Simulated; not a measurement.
NiPt under changes of volume

One of the cells (13.139 Å³/atom); the others are scaled copies at fixed shape and fractional positions:

```
CELL_PARAMETERS angstrom
2.70994 0.00000 0.00000
0.00000 2.70994 0.00000
0.00000 0.00000 3.57832
ATOMIC_POSITIONS crystal
Pt 0.00000 0.00000 0.00000
Ni 0.50000 0.50000 0.50000
```

The cell comes from a database or a generator and needn't be the stable form of this composition.

```yaml
Program: an electronic-structure code
Functional: PBE
Potentials_or_basis: built-in PAW
Cutoff: "420 eV (not typed: the program's choice for these potentials)"
k_mesh: 10 × 10 × 8
Occupations: fermi-dirac, width 0.05 eV
Spin: collinear spin, ferromagnetic start
Starting_moments: "[0.0, 1.0] μB"
```

```csv
volume (Å³/atom),energy over the lowest point (meV/atom),pressure (GPa),moment (μB per cell)
12.351,68.60,22.3,1.01
12.614,37.21,15.8,1.06
12.876,?,?,?
13.139,3.98,4.8,1.11
13.402,0.00,0.2,1.12
13.665,3.18,-3.8,1.14
13.928,12.68,-7.4,1.15
```

**Question.** What does the run at 12.876 Å³/atom give?

**Answer.** Energy over the lowest point 16.04 meV/atom; pressure 10.0 GPa; moment 1.09 μB per cell.

Worked out: A Birch-Murnaghan fit of order 3 (a polynomial in V^(-2/3)) to the other rows has its minimum at 13.41 Å³/atom with B0 = V·E''(V) = 222 GPa and B' = 5.1 at fixed shape and positions, which overstates the stiffness. It gives 16.09 meV/atom at 12.876 Å³/atom, against the run's 16.04, and -dE/dV = 10.0 GPa, against 10.0. A parabola through the other rows of the moment, of slope 0.106 μB per Å³/atom there, gives 1.08 μB, against the run's 1.09.

Energies are extrapolated to zero smearing.

Timing: 7 timed runs behind this (PBE single point; inputs of 2 atoms) needed 9.8 to 14 s of wall time each (median 12 s), on 2 threads of Intel Xeon at 2.7 GHz. Launch command: `dft run input.yaml --threads 2 --pin off --max-ram 5120MiB --backend cpu --events-out ev --progress --plain --runs-dir out`. The hosts were shared, so the times are rough. The program was a development build.
